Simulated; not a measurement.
# What a change of settings does to a run on LaF3

Structure from Materials Project entry mp-323 (possibly hypothetical), not relaxed further.

First run: DFT, r2SCAN, all-electron PAW with datasets made for the crystal, scalar-relativistic.

Command: `dft run input.yaml --threads 1 --pin off --max-ram 4096MiB --backend cpu --events-out ev --progress --plain --runs-dir out` The run took 110 s on 1 thread of Intel(R) Xeon(R) Platinum 8259CL CPU @ 2.50GHz (Skylake/Cascade Lake) (shared host), peak memory 1.3 GiB.

```yaml
crystal:
  lattice:
    - [-1.941106, 1.941106, 3.33481]
    - [1.941106, -1.941106, 3.33481]
    - [1.941106, 1.941106, -3.33481]
  atoms:
    - { symbol: La, position: [0.0, 0.0, 0.0] }
    - { symbol: F, position: [0.75, 0.25, 0.5] }
    - { symbol: F, position: [0.5, 0.5, 0.0] }
    - { symbol: F, position: [0.25, 0.75, 0.5] }
kpoints:
  mp_grid: { grid: [10, 10, 10] }
  band_path:
    path:
      - [0.0, 0.0, 0.0]
      - [0.0, 0.0, 0.5]
      - [0.25, 0.25, 0.25]
      - [0.0, 0.5, 0.0]
      - [0.0, 0.0, 0.0]
      - [0.5, 0.5, -0.5]
      - [0.3347025183, 0.6652974817, -0.3347025183]
      - [-0.3347025183, 0.3347025183, 0.3347025183]
      - [0.0, 0.0, 0.0]
    npoints: 8
scf:
  occupations: { method: fermi_dirac, width: 0.02 }
hamiltonian:
  xc: r2scan
  pseudopotentials: { kind: all_electron, datasets: crystal }
output:
  forces: true
  stress: true
  eigenvalues: true
  efg: { contact_densities: true }
```

Result: converged; pressure -3.02 GPa; gap on the k mesh 5.76 eV; 10 SCF iterations.

Spin–orbit coupling is left out, though it moves levels of the heavy atoms by tenths of an eV or more.

A second input differs as follows:

```diff
@@ -10,5 +10,5 @@
     - { symbol: F, position: [0.25, 0.75, 0.5] }
 kpoints:
-  mp_grid: { grid: [10, 10, 10] }
+  mp_grid: { grid: [10, 9, 11] }
   band_path:
     path:
@@ -25,4 +25,5 @@
 scf:
   occupations: { method: fermi_dirac, width: 0.02 }
+  max_iter: 60
 hamiltonian:
   xc: r2scan
```

**Question.** Does the change harm the result?

**Answer.** Not here: the run converged; energy at zero smearing 0.0 meV/atom from the first run; pressure -3.02 GPa; gap on the k mesh 5.77 eV (the mesh can miss the band edges); 10 SCF iterations, so the odd setting did no harm in this case.
